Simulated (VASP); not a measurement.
Wanted: the native input for a VASP 6.6.1 run.

```
Task                   : electric field gradients
Functional             : PBE
Potentials or basis    : VASP PAW PBE potentials, release 64 (Nb_sv, H)
Cutoff                 : 520 eV
k mesh                 : 15 × 15 × 15
Occupations            : fermi-dirac, width 0.05 eV
Spin                   : no spin polarisation
Dipole correction      : no
Further INCAR settings : ALGO = Normal; EDIFF = 1e-08; NBANDS = 14
```

The structure of NbH2 lies in POSCAR:

```
NbH2
1.0
    0.0000000000      2.2815000000      2.2815000000
    2.2815000000      0.0000000000      2.2815000000
    2.2815000000      2.2815000000      0.0000000000
Nb H
1 2
Direct
    0.0000000000      0.0000000000      0.0000000000
    0.2500000000      0.2500000000      0.2500000000
    0.7500000000      0.7500000000      0.7500000000
```

The input as run:

INCAR

```
  ALGO = Normal
  EDIFF = 1E-8
  ENCUT = 520
  GGA = PE
  ISIF = 2
  ISMEAR = -1
  LASPH = T
  LCHARG = F
  LEFG = T
  LREAL = F
  LWAVE = F
  NBANDS = 14
  NELM = 100
  PREC = Accurate
  SIGMA = 0.05
```

KPOINTS

```
k-points
0
Gamma
  15 15 15
```

Potentials or basis: VASP PAW PBE potentials, release 64 (Nb_sv, H).

Command:

```sh
$ cat potpaw_PBE.64/Nb_sv/POTCAR potpaw_PBE.64/H/POTCAR > POTCAR
$ mpirun -np 1 vasp_std > vasp.out
```

It gave:

The pressure is -0.8 GPa and the band gap on the k mesh is none (metal or under the smearing width).

It took 19 s on 1 thread of Intel(R) Xeon(R) Platinum 8488C (Sapphire Rapids) (shared host), peak memory 0.16 GiB.
